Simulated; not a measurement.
These are results of DFT PBE, scalar-relativistic, plane waves, PAW, not measurements. Settings: cutoff 420 eV, Γ-centred meshes spaced at most about 0.3 Å⁻¹, and about 0.25 Å⁻¹ or finer for metals (2π included), Gaussian smearing. Collinear spin in cells that started with moments and kept them past the coarse steps, no spin elsewhere.

All energies are static (0 K, no zero-point motion).

Compare these two cells of Ba2TiO4, each relaxed at this level.

A. (site moments Ti 2.5; O -0.2 (×4) μB)

```xyz
7
Lattice="7.1581 0.0000 0.0000 -3.5791 6.1991 0.0000 0.0000 0.0000 6.0470" Properties=species:S:1:pos:R:3 pbc="T T T"
Ba    0.0000    4.1327    0.0000
Ba    3.5791    2.0664    0.0000
Ti    0.0000    0.0000    0.0000
O     0.0000    4.1327    3.6987
O     3.5791    2.0664    3.6987
O     3.5791    2.0664    2.3483
O     0.0000    4.1327    2.3483
```

B. (site moments Ba 0.1, 0.2; Ti 2.4; O 0.6 (×4) μB)

```xyz
7
Lattice="0.0000 4.2763 4.2763 4.2763 0.0000 4.2763 4.2763 4.2763 0.0000" Properties=species:S:1:pos:R:3 pbc="T T T"
Ba    4.2763    4.2763    4.2763
Ba    2.1382    2.1382    2.1382
Ti    6.4145    6.4145    6.4145
O     0.8617    3.4146    3.4146
O     3.4146    0.8617    3.4146
O     3.4146    3.4146    0.8617
O     0.8617    0.8617    0.8617
```

Question: Which form is favoured at zero pressure, and by what margin per atom?

Answer: A is lower, by 0.31 eV/atom. A has space group P6/mmm (No. 191), 38.3 Å³/atom and no gap on its mesh; B has space group F-43m (No. 216), 22.3 Å³/atom and no gap. Counting O atoms around Ba and Ti (those within 1.25 times the shortest such distance or 1.15 times the sum of covalent radii, 1.27 where that leaves under three; a plus sign parts nearer from farther groups; the shortest distance is added where it exceeds 1.18 times the sum of covalent radii; a slash parts the counts of unlike sites), A has Ba 2, Ti 12+12 from 4.8 Å and B has Ba 4/12 from 3.6 Å, Ti 12 from 3.5 Å. A holds O–O pairs (shortest 1.35 Å, as in superoxide); in B the shortest O–O distance is 2.44 Å. The lower one is the more open, so pressure narrows the difference. In A, Ba is surrounded by 2 O at 2.35 Å, 2 O at 3.70 Å, 3 Ba at 4.13 Å and 3 Ti at 4.13 Å; Ti is surrounded by 6 Ba at 4.13 Å; O has 1 O at 1.35 Å and 1 Ba at 2.35 Å. In B, Ba on its first site is surrounded by 12 O at 3.63 Å, 4 Ba at 3.70 Å and 4 Ti at 3.70 Å; Ti is surrounded by 12 O at 3.50 Å and 4 Ba at 3.70 Å; O has 1 Ba at 2.21 Å, 3 O at 2.44 Å, 3 Ti at 3.50 Å, 3 O at 3.61 Å and 3 Ba at 3.63 Å; 1 more site not described. Both come from invented guesses. A third cell relaxed alike, in P4/mmm (a Materials Project cell), lies 2.83 eV/atom below the lower of the two. The part of the Crystallography Open Database at hand lists Ba2TiO4 in space groups No. 14, 33; no cell shown has one of them.

In such compounds of Ti a zero gap at this level may well be an artefact, since no Hubbard U is applied. The magnetic state reached may not be the lowest. Cells relaxed within their symmetry can be saddle points. Some candidate types were left out of the draw beforehand, so a known form may be missing.

A's advantage of 0.31 eV/atom ranks two badly bonded arrangements and says little about real Ba2TiO4, since the P4/mmm cell lies 2.83 eV/atom lower still. Neither A nor B has a Ti–O bond: the nearest oxygen is 4.8 Å from Ti in A and 3.5 Å in B. The large Ti moments fit titanium that has kept much of its valence charge, whereas the known compound contains Ti(IV), d⁰, in TiO4 tetrahedra and is a non-magnetic insulator. In B, it is Ba that sits in the small oxygen tetrahedron, at 2.21 Å.

Barium alone cannot supply enough electrons to make every oxygen an oxide ion. A eases the shortage by forming O–O bonds, while B leaves holes on separate oxygens, as their moments suggest; this probably explains much of A's lead. The missing Ti–O bonding most likely reflects the starting arrangements and the symmetry kept during relaxation. The absent gaps therefore say nothing about the known phase.

Time and hardware: of two of the runs behind this (PBE cell relaxation; inputs of 7 atoms), the shorter took 57 s of wall time and the longer 3.2 min, on one thread of Arm Neoverse V1 or Intel Xeon Platinum 8259CL (Skylake/Cascade Lake). Launch command: `dft run input.yaml --threads 1 --pin off --max-ram 2560MiB --backend cpu --events-out ev --progress --plain --runs-dir out`. The hosts were shared, so the times are rough. The program was a development build.
